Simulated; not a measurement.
# WS2: the effect of functional

Slab: WS2, a slab with vacuum.

```
CELL_PARAMETERS angstrom
3.16215 0.00000 0.00000
-1.58107 2.73850 0.00000
0.00000 0.00000 16.83681
ATOMIC_POSITIONS crystal
W 0.00000 0.00000 0.00000
S 0.33333 0.66667 0.09200
S 0.33333 0.66667 0.90800
```

The cell isn't the ideal one: volume scaled by 0.98.

Alike in all runs:

```yaml
Program: an electronic-structure code
Task: single point
Potentials_or_basis: all-electron LAPW, scalar-relativistic
Cutoff: 264 eV (chosen from the basis error)
Basis_error_allowed: 0.002 eV/atom
k_mesh: 10 × 10 × 2
Occupations: fermi-dirac, width 0.05 eV
Spin: no spin polarisation
```

```csv
functional,gap on the mesh (eV),largest force (eV/Å)
LDA,2.04,0.04
PBEsol,?,?
r2SCAN,2.16,0.36
```

Q: What does the run with functional PBEsol give?

A: gap on the mesh 2.04 eV; largest force 0.25 eV/Å.

Caveats: spin-orbit coupling is left out, which moves the levels of the heavy elements.

A k mesh can miss the band edges.

Wall-clock times with 3 atoms in the input: LDA single point, 30 s; PBEsol single point, 37 s; r2SCAN single point, 38 s. They ran on 2 threads of Arm Neoverse V1. Each time covers all that its run computed. The hosts were shared, so the times are rough. The program was a development build.
